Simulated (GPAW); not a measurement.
TiO:

```
Ti O
1.0
     3.03100    0.00000    0.00000
    -1.51550    2.62492    0.00000
     0.00000    0.00000    3.23770
Ti O
1 1
Direct
  0.66667 0.33333 0.00000
  0.00000 0.00000 0.50000
```

* Program: GPAW 26.7.0
* Task: relaxation of cell and atoms
* Functional: PBEsol
* Dispersion: D3(BJ)
* Potentials or basis: PAW data sets generated in the run's folder for this functional
* Cutoff: 800 eV
* Basis: pw
* k mesh: 9 × 9 × 7
* Occupations: fermi-dirac, width 0.05 eV
* Spin: no spin polarisation

At the start: pressure -43.9 GPa; volume 12.88 Å³/atom.

Task: Where does the relaxation end?

Result: Over 7 steps the energy falls by 711.4 meV/atom and the volume is 9.22 Å³/atom (-28.4 %); space group P-6m2 (No. 187, to 0.05 Å).

The path:
| step | energy change (eV) | largest force (eV/Å) | pressure (GPa) | volume (Å³) |
| --- | --- | --- | --- | --- |
| 1 | 0.0000 | 0.0000 | -43.90 | 25.76 |
| 2 | -0.5145 | 0.0000 | -40.36 | 23.88 |
| 3 | -1.4065 | 0.0000 | -7.88 | 18.99 |
| 4 | -1.4182 | 0.0000 | 4.06 | 18.17 |
| 5 | -1.4220 | 0.0000 | 0.26 | 18.41 |
| 6 | -1.4222 | 0.0000 | 0.12 | 18.42 |
| 7 | -1.4229 | 0.0000 | -0.02 | 18.44 |

Final structure:
```
Ti O
1.0
     2.76738    0.00000    0.00000
    -1.38369    2.39662    0.00000
     0.00000    0.00000    2.78028
Ti O
1 1
Cartesian
  1.3837 0.7989 0.0000
  0.0000 0.0000 1.3901
```

Caveat: the real-space grid changes only in steps as the cell moves; the volume moved by over 15 % at a fixed basis, so the end points are rough; pairwise dispersion overbinds metals, which lowers pressure and volume.

The PBEsol+D3(BJ) cell relaxation behind this (2 atoms in its input) took 82 s of wall time on one thread of Arm Neoverse V2. The host was shared, so the time is rough.
